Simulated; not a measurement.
## Cu3Sn: the effect of target pressure

Crystal: Cu3Sn.

```
CELL_PARAMETERS angstrom
0.00000 3.08303 3.08303
3.08303 0.00000 3.08303
3.08303 3.08303 0.00000
ATOMIC_POSITIONS crystal
Sn 0.00000 0.00000 0.00000
Cu 0.25000 0.25000 0.25000
Cu 0.75000 0.75000 0.75000
Cu 0.50000 0.50000 0.50000
```

The cell comes from a database or a generator and needn't be the stable form of this composition.

Alike in all runs:

| Item | Value |
| --- | --- |
| Program | unnamed code |
| Task | relaxation of cell and atoms |
| Functional | PBEsol |
| Potentials or basis | all-electron LAPW, scalar-relativistic |
| Basis error allowed | 0.002 eV/atom |
| k mesh | 8 × 8 × 8 |
| Occupations | fermi-dirac, width 0.05 eV |
| Spin | no spin polarisation |

Each run relaxes the cell or the atoms first.

Task: One run gave: relaxed volume 13.88 Å³/atom. Which target pressure did it use?
A. 10 GPa
B. 20 GPa
C. 5 GPa
D. 0 GPa
E. 30 GPa

Result: D.

```csv
target pressure,relaxed volume (Å³/atom)
0 GPa,13.88
5 GPa,13.40
10 GPa,13.00
20 GPa,12.37
30 GPa,11.88
```

Caveats: the volume moved by over 15 % (some runs).

Cost: 5 timed runs behind this (PBEsol cell relaxation; inputs of 4 atoms) needed 18 to 26 s of wall time each (median 22 s), on 2 threads of Intel Xeon 6975P-C (Granite Rapids). The hosts were shared, and the program was a development build.
